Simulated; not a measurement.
propane on a (111) slab of CaF2 (Fm-3m (No. 225)), 9 planes, outer planes F (top) and F (bottom), 1 a cell of 51.8 Å², relaxed and still whole (its atoms last):

```
CELL_PARAMETERS angstrom
7.73478 0.00000 0.00000
-3.86739 6.69852 0.00000
0.00000 0.00000 29.37228
ATOMIC_POSITIONS crystal
F 0.50000 0.50000 0.27237
F 0.50000 0.00000 0.27237
F 0.00000 0.50000 0.27237
F 0.00000 0.00000 0.27237
Ca 0.33333 0.16667 0.29924
Ca 0.33333 0.66667 0.29924
Ca 0.83333 0.16667 0.29924
Ca 0.83333 0.66667 0.29924
F 0.66667 0.33333 0.32612
F 0.66667 0.83333 0.32612
F 0.16667 0.33333 0.32612
F 0.16667 0.83333 0.32612
F 0.83333 0.66667 0.37987
F 0.83333 0.16667 0.37987
F 0.33333 0.66667 0.37987
F 0.33333 0.16667 0.37987
Ca 0.66660 0.33331 0.40694
Ca 0.66643 0.83325 0.40678
Ca 0.16678 0.33352 0.40677
Ca 0.16679 0.83330 0.40679
F 0.99939 0.49971 0.43392
F 0.99990 0.99997 0.43394
F 0.50033 0.49983 0.43409
F 0.50031 0.00057 0.43411
F 0.16702 0.83223 0.48688
F 0.16708 0.33492 0.48685
F 0.66534 0.83277 0.48699
F 0.66700 0.33358 0.48756
Ca 0.00081 0.50045 0.51421
Ca 0.99951 0.99980 0.51380
Ca 0.49977 0.50047 0.51447
Ca 0.49992 0.99958 0.51453
F 0.33309 0.66658 0.54246
F 0.32976 0.16498 0.54110
F 0.83469 0.66921 0.54191
F 0.83502 0.16591 0.54189
C 0.51387 0.41791 0.64043
C 0.64076 0.32095 0.63132
C 0.52722 0.09514 0.63857
H 0.59723 0.57915 0.63354
H 0.37930 0.35017 0.61897
H 0.46366 0.39764 0.67604
H 0.77439 0.38995 0.65314
H 0.69688 0.35367 0.59615
H 0.61984 0.02870 0.63007
H 0.47873 0.05677 0.67414
H 0.39188 0.02379 0.61736
```

The calculation used an electronic-structure code, DFT PBE+D3(BJ), scalar-relativistic, plane waves, PAW. Plane waves to 420 eV, a k mesh through Γ of 3×3×1 on the computed 47-atom cell and Gaussian smearing (0.05 eV); no spin polarisation. The cell repeats along c with a dipole correction in the vacuum.

It binds with 0.31 eV a molecule against the clean slab and the free molecule (no zero-point or thermal terms); its shortest contact is H–F 2.62 Å. Take first-order desorption with no barrier to adsorption, no reaction on the face and an assumed prefactor of 10^13 s⁻¹.

(1) How long does a molecule stay at 400 K?

(2) Where does its peak lie in a desorption experiment heated at 2 K/s?

(3) Is this physisorption or chemisorption?

Answers

(1) τ = ν⁻¹·exp(E/k_BT) with k_BT = 0.0345 eV: E/k_BT = 9.0, so τ ≈ 8×10^-10 s. At about one hit a site a second (10⁻⁶ mbar) the coverage is near τ × 1 s⁻¹, so a layer needs more than atmospheric pressure.

(2) The peak obeys E/(k_B·T_p²) = (ν/β)·exp(−E/k_BT_p). Solving gives T_p ≈ 118 K (E/k_BT_p = 30.6). An error of 0.1 eV in E moves it by about 38 K, and larger molecules have larger prefactors, which lowers it.

(3) The tightest contact, C–Ca 3.70 Å, is 1.47 times the sum of covalent radii, and deformation and lateral interaction add up to -0.01 eV; under 0.01 e cross the plane between them. This is physisorption.

Wall time of the runs, where recorded: PBE+D3(BJ) cell relaxation (3 atoms), 1.7 s; PBE+D3(BJ) single point (3 runs, 11 to 47 atoms), 4.3 to 43 s each; PBE+D3(BJ) relaxation (4 runs, 11 to 47 atoms), 28 s to 23 min each. They ran on 4 threads of various AMD EPYC, Arm Neoverse and Intel Xeon processors. Launch command of the longest: `dft run input.yaml --threads 4 --pin off --max-ram 10240MiB --backend cpu --events-out ev --progress --plain --runs-dir out`. Each time covers all that its run computed. The hosts were shared, so the times are rough. The program was a development build.
